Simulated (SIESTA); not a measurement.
The system is Ta2O5.

```
CELL_PARAMETERS angstrom
4.41862 -3.32676 0.00000
4.41862 3.32676 0.00000
-4.17589 0.00000 4.45973
ATOMIC_POSITIONS crystal
Ta 0.79473 0.76807 0.88091
Ta 0.23193 0.20527 0.11909
O 0.01684 0.50278 0.03111
O 0.10721 0.08208 0.27369
O 0.91792 0.89279 0.72631
O 0.49722 0.98316 0.96889
O 0.54314 0.45686 0.50000
```

The cell comes from a database or a generator and needn't be the stable form of this composition.

| Property | Result |
| --- | --- |
| Program | SIESTA 5.4.2 |
| Task | single point |
| Functional | PBEsol |
| Potentials or basis | PseudoDojo 0.4 standard (PBEsol files) |
| Basis | DZP (energy shift 0.003 Ry; two zetas on semicore shells) |
| Grid cutoff | 800 Ry |
| Energy shift | 0.003 Ry |
| k mesh | 6 × 6 × 6 |
| Occupations | fermi-dirac, width 0.05 eV |
| Spin | no spin polarisation |

On this cell: pressure -2.1 GPa; largest force 0.115 eV/Å; band gap on the k mesh 3.00 eV, indirect (least direct gap 3.16 eV).

The same run follows on a disturbed copy (atoms moved at random, drawn with an rms of 0.05 Å):

```
Ta O
1.0
     4.41862   -3.32676    0.00000
     4.41862    3.32676    0.00000
    -4.17589    0.00000    4.45973
Ta O
2 5
Direct
  0.79043 0.78080 0.88582
  0.24108 0.19640 0.11807
  0.01693 0.50465 0.03140
  0.11134 0.08315 0.28041
  0.91591 0.89868 0.73606
  0.49639 0.97525 0.95173
  0.54467 0.44989 0.49121
```

Task: What does the disturbed cell give?

Result: The energy moves by +43.2 meV/atom; pressure -0.9 GPa; largest force 4.001 eV/Å; band gap on the k mesh 2.90 eV, indirect (least direct gap 2.95 eV).

Forces in eV/Å, atoms in the order of the input:
```
Ta  -0.517 -3.965 -0.140
Ta   0.315  2.395  0.664
O   -0.329 -0.739 -0.040
O    0.369 -0.103 -0.395
O    1.076  0.035 -0.943
O   -1.093  2.307  0.535
O    0.178  0.069  0.319
```

Stress tensor (GPa, compression positive):
```
-0.41 -4.20 -1.43
-4.20 -0.20  2.42
-1.43  2.42 -2.10
```

Caveats: short orbitals over semicore shells can move pressures by several GPa; spin-orbit coupling is left out, which moves the levels of the heavy elements; the basis of atomic orbitals isn't converged, which shifts pressures, moduli and gaps.

A k mesh can miss the band edges.

Two timed runs behind this (PBEsol single point; inputs of 7 atoms) needed 51 s of wall time each, on one thread of AMD EPYC 9R45 (Zen 5). Launch command of the longer: `siesta < Ta2O5.fdf > Ta2O5.out 2>&1`. The hosts were shared with other jobs.
